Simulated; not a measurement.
Runs of the program on EuFe2As2. The structure is tetragonal, space group I4/mmm (No. 139). The conventional cell has a = 3.906 Å, b = 3.906 Å, c = 12.125 Å, α = 90.00°, β = 90.00°, γ = 90.00°. Eu (site symmetry 4/mmm) has 8 As at 3.23 Å and 8 Fe at 3.61 Å as nearest neighbours. Around As (site symmetry 4mm) lie 4 Fe at 2.38 Å. Fe (site symmetry -4m2) is surrounded by 4 As at 2.38 Å.

```csv
task,level,spin,cell,k mesh,cutoff (eV),smearing,points for each segment of the path,gap on the mesh (eV),pressure (GPa),moment (μB),relaxed volume (Å³/atom),largest force (eV/Å)
relaxation of cell and atoms,RPBE,"collinear, ferromagnetic start",relaxed,10 × 10 × 10,420,fermi-dirac 0.05 eV,-,-,0.0,11.94,(a),-
band structure,RPBE,"collinear, ferromagnetic start",as given,10 × 10 × 10,420,fermi-dirac 0.05 eV,14,none,2.1,11.15,-,0.78
relaxation of cell and atoms,BLYP,"collinear, ferromagnetic start",relaxed,10 × 10 × 10,420,fermi-dirac 0.05 eV,-,none,0.0,6.80,18.60,-
single point,PBE,"collinear, ferromagnetic start",as given,10 × 10 × 10,420,gaussian 0.012 eV,-,none,-5.9,8.51,-,(b)
band structure,r2SCAN,"collinear, ferromagnetic start",as given,10 × 10 × 10,500,fermi-dirac 0.05 eV,14,none,1.6,12.38,-,1.24
band structure,r2SCAN,"non-collinear, ferromagnetic start, SOC",as given,7 × 7 × 7,500,fermi-dirac 0.05 eV,14,none,(c),12.31,-,1.24
```

Alike in all rows: potentials or basis built-in PAW.

Question: Fill in the values left out.

Answer: (a) 18.75; (b) 0.63; (c) 1.4.

Caveats: without U or exact exchange the f levels are misplaced, which can close gaps and shift moments and volumes; spin-orbit coupling is left out, which moves the levels of the heavy elements (some runs); the PAW data sets come from PBE, with cores solved anew for the run's functional, which leaves a small shift of forces and pressure (some runs); the plane-wave basis is chosen anew once the cell has moved, so the energies of steps on either side of that aren't comparable (some runs); the magnetic or orbital state may not be the lowest (some runs); forces of over 1 eV/Å show positions far from the minimum, so gaps and moduli don't describe the material at rest (some runs).

A k mesh can miss the band edges, and rows without SOC leave out spin-orbit coupling on As, Eu.

A gap of «none» marks a metal or a gap under the smearing width.

Wall-clock times with 5 atoms in the input: PBE single point, 65 s; r2SCAN band structure, 89 s; RPBE band structure, 97 s; BLYP cell relaxation, 3.1 min; r2SCAN band structure with spin-orbit coupling, 3.3 min; RPBE cell relaxation, 4.4 min. They ran on 2 threads of AMD EPYC 9R45 (Zen 5) or Intel Xeon Platinum 8375C (Ice Lake). Launch command: `dft run input.yaml --threads 2 --pin off --max-ram 5632MiB --backend cpu --events-out ev --progress --plain --runs-dir out`. This isn't a like-for-like benchmark. The hosts were shared, and the program was a development build.
